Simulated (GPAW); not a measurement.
Crystal: SnO.

```
CELL_PARAMETERS angstrom
3.81370 0.00000 0.00000
0.00000 3.81370 0.00000
0.00000 0.00000 4.88691
ATOMIC_POSITIONS crystal
Sn 0.50000 0.00000 0.76463
Sn 0.00000 0.50000 0.23537
O 0.00000 0.00000 0.00000
O 0.50000 0.50000 0.00000
```

The cell is a database's computed one.

* Program: GPAW 26.7.0
* Task: relaxation of cell and atoms
* Functional: PBEsol
* Dispersion: D4
* Potentials or basis: PAW data sets generated in the run's folder for this functional
* Cutoff: 800 eV
* Basis: pw
* k mesh: 4 × 4 × 4
* Occupations: fermi-dirac, width 0.05 eV
* Spin: no spin polarisation

At the start: pressure -2.6 GPa; volume 17.77 Å³/atom.

Q: Where does the relaxation end?

A: Over 31 steps the energy falls by 16.0 meV/atom and the volume is 15.97 Å³/atom (-10.1 %); space group P4/nmm (No. 129, to 0.05 Å).

Step by step:
| step | energy change (eV) | largest force (eV/Å) | pressure (GPa) | volume (Å³) |
| --- | --- | --- | --- | --- |
| 1 | 0.0000 | 0.0552 | -2.56 | 71.08 |
| 2 | -0.0023 | 0.0768 | -2.41 | 70.93 |
| 3 | -0.0064 | 0.1134 | -2.14 | 70.63 |
| 4 | -0.0118 | 0.1562 | -1.79 | 70.22 |
| 5 | -0.0181 | 0.1902 | -1.43 | 69.71 |
| 6 | -0.0251 | 0.1974 | -1.14 | 69.14 |
| 7 | -0.0323 | 0.1587 | -0.91 | 68.52 |
| 8 | -0.0383 | 0.0788 | -0.74 | 67.89 |
| 9 | -0.0426 | 0.0163 | -0.54 | 67.16 |
| 10 | -0.0454 | 0.0700 | -0.20 | 66.37 |
| 11 | -0.0480 | 0.0419 | 0.28 | 65.56 |
| 12 | -0.0518 | 0.0322 | 0.71 | 64.81 |
| 13 | -0.0573 | 0.0539 | 0.81 | 64.23 |
| 14 | -0.0625 | 0.0236 | 0.43 | 63.86 |
| 15 | -0.0630 | 0.0968 | -0.09 | 63.66 |
| 16 | -0.0632 | 0.0805 | -0.03 | 63.65 |
| 17 | -0.0633 | 0.0505 | 0.08 | 63.65 |
| 18 | -0.0634 | 0.0134 | 0.20 | 63.65 |
| 19 | -0.0635 | 0.0197 | 0.30 | 63.66 |
| 20 | -0.0635 | 0.0184 | 0.29 | 63.66 |
| 21 | -0.0635 | 0.0152 | 0.28 | 63.67 |
| 22 | -0.0635 | 0.0107 | 0.25 | 63.68 |
| 23 | -0.0636 | 0.0050 | 0.22 | 63.69 |
| 24 | -0.0636 | 0.0014 | 0.19 | 63.71 |
| 25 | -0.0636 | 0.0080 | 0.16 | 63.73 |
| 26 | -0.0637 | 0.0142 | 0.12 | 63.75 |
| 27 | -0.0637 | 0.0198 | 0.09 | 63.77 |
| 28 | -0.0638 | 0.0239 | 0.05 | 63.79 |
| 29 | -0.0638 | 0.0255 | 0.03 | 63.82 |
| 30 | -0.0639 | 0.0239 | 0.02 | 63.84 |
| 31 | -0.0639 | 0.0183 | 0.02 | 63.87 |

Final structure:
```cif
data_structure
_symmetry_space_group_name_H-M 'P 1'
_symmetry_Int_Tables_number 1
_cell_length_a 3.7559
_cell_length_b 3.7559
_cell_length_c 4.5277
_cell_angle_alpha 90.000
_cell_angle_beta 90.000
_cell_angle_gamma 90.000
_cell_volume 63.87
loop_
_atom_site_label
_atom_site_type_symbol
_atom_site_fract_x
_atom_site_fract_y
_atom_site_fract_z
_atom_site_occupancy
Sn1 Sn 0.50000 0.00000 0.74299 1
Sn2 Sn 0.00000 0.50000 0.25701 1
O1 O 0.00000 0.00000 0.00000 1
O2 O 0.50000 0.50000 0.00000 1
```

Caveat: the k mesh is coarse (spacing up to 0.41 Å⁻¹), so the values aren't converged; the real-space grid changes only in steps as the cell moves; pairwise dispersion overbinds metals, which lowers pressure and volume.

The PBEsol+D4 cell relaxation behind this (4 atoms in its input) needed 11 min of wall time on one thread of Arm Neoverse V2. The host was shared with other jobs, which can slow a run.
